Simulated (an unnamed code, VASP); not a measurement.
# CoO in VASP and in the unnamed code

```
Co O
1.0
     0.00000    2.13150    2.13150
     2.13150    0.00000    2.13150
     2.13150    2.13150    0.00000
Co O
1 1
Direct
  0.00000 0.00000 0.00000
  0.50000 0.50000 0.50000
```

Alike in both runs: task single point; functional PBE; k mesh 11 × 11 × 11; occupations fermi-dirac, width 0.05 eV; no spin polarisation.

|  | VASP | unnamed code |
| --- | --- | --- |
| version | VASP 6.6.1 | unnamed code |
| potentials or method | VASP PAW PBE potentials, release 64 (Co, O) | unnamed-code PAW |
| plane-wave cutoff (eV) | 520 | 420 |
| valence electrons in the cell | 15 | 23 |

```tsv
	VASP	unnamed code	unnamed code less VASP
gap on the k mesh at the Fermi level (eV)	none	none	-
pressure (GPa)	-19.6	-19.5	+0.15
```

A gap of «none» marks a metal or a gap that the smearing closes. The two sets of potentials don't hold the same shells in valence.

Caveats: an odd number of electrons without spin polarisation forces a metal; a magnetic or distorted state may lie lower; the run has no spin polarisation; semilocal functionals often make such compounds metallic where correlation or magnetic order opens a gap, which also shifts bond lengths; so large a pressure means that the cell lies far from this level's equilibrium, or that cutoff or potentials fall short (VASP); the pressure holds a Pulay correction of +0.7 GPa for the finite cutoff (unnamed code). Spin polarisation is off, so any magnetic state and its effect on volume and gap are missing.

Cost of the runs:

|  | VASP | unnamed code |
| --- | --- | --- |
| wall time | not given | 0.88 s |
| run on | 1 core | 2 threads |
| processor | Intel Xeon Platinum 8375C (Ice Lake) | Arm Neoverse V1 |
| launch command | `mpirun -np 1 vasp_std > vasp.out` | `dft run input.yaml --threads 2 --pin off --max-ram 5632MiB --backend cpu --events-out ev --progress --plain --runs-dir out` |

Each run was timed once on a host shared with other jobs, which can slow it. A run may also have computed things that aren't shown. The unnamed code was a development build. These times show the scale of the cost.
